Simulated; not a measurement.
The calculation used DFT PBE, scalar-relativistic, plane waves, PAW. Settings: cutoff 420 eV, Γ-centred meshes spaced at most about 0.3 Å⁻¹, and about 0.25 Å⁻¹ or finer for metals (2π included), Gaussian smearing. No spin polarisation.

These are static total energies at zero pressure.

Compare these two cells of ZnIn₂Te₄, each relaxed at this level.

A.

```cif
data_structure
_symmetry_space_group_name_H-M 'P-42m'
_symmetry_Int_Tables_number 111
_cell_length_a 6.2951
_cell_length_b 6.2951
_cell_length_c 6.2179
_cell_angle_alpha 90.000
_cell_angle_beta 90.000
_cell_angle_gamma 90.000
_cell_volume 246.41
loop_
_atom_site_label
_atom_site_type_symbol
_atom_site_symmetry_multiplicity
_atom_site_Wyckoff_symbol
_atom_site_fract_x
_atom_site_fract_y
_atom_site_fract_z
_atom_site_occupancy
Zn1 Zn 1 a 0.00000 0.00000 0.00000 1
In1 In 2 f 0.00000 0.50000 0.50000 1
Te1 Te 4 n 0.26381 0.26381 0.21470 1
```

B.

```cif
data_structure
_symmetry_space_group_name_H-M 'R-3m:H'
_symmetry_Int_Tables_number 166
_cell_length_a 4.2691
_cell_length_b 4.2691
_cell_length_c 39.2094
_cell_angle_alpha 90.000
_cell_angle_beta 90.000
_cell_angle_gamma 120.000
_cell_volume 618.86
loop_
_atom_site_label
_atom_site_type_symbol
_atom_site_symmetry_multiplicity
_atom_site_Wyckoff_symbol
_atom_site_fract_x
_atom_site_fract_y
_atom_site_fract_z
_atom_site_occupancy
Zn1 Zn 3 a 0.00000 0.00000 0.00000 1
In1 In 6 c 0.66667 0.33333 0.90872 1
Te1 Te 6 c 0.00000 0.00000 0.86906 1
Te2 Te 6 c 0.00000 0.00000 0.70659 1
```

Question: Which form is favoured at zero pressure, and by what margin per atom?

Answer: A is lower, by 159 meV/atom. A has space group P-42m (No. 111), 35.2 Å³/atom and a gap of 0.68 eV on its mesh; B has space group R-3m (No. 166), 29.5 Å³/atom and no gap. Counting Te atoms around In and Zn (those within 1.25 times the shortest such distance or 1.15 times the sum of covalent radii; a plus sign parts nearer from farther groups), A has Zn 4, In 4 and B has Zn 6, In 3+3. In A, Zn is surrounded by 4 Te at 2.70 Å; In is surrounded by 4 Te at 2.85 Å; Te is surrounded by 1 Zn at 2.70 Å and 2 In at 2.85 Å. In B, Zn has 6 Te at 2.92 Å; In is surrounded by 3 Te at 2.91 Å and 3 Te at 3.18 Å; Te on its first site has 3 In at 2.91 Å; 1 more site not described. Both come from invented guesses. The lowest form computed isn't among them: it has space group I-4 (No. 82), 35.2 Å³/atom, is reached from a cell as deposited in COD and lies 3 meV/atom below the best shown.

No dispersion correction is applied, so the spacing and binding between layers, chains or molecules are poorly described (R-3m), and this can change margins and order among such cells. These runs have no spin–orbit coupling, which can matter for Te. Kohn–Sham gaps at this level usually fall short of measured ones. The missing spin–orbit coupling can work the other way here. Cells relaxed within their symmetry can be saddle points. Some structure types and database cells were kept out of the candidates from the start, so a known form may be missing.
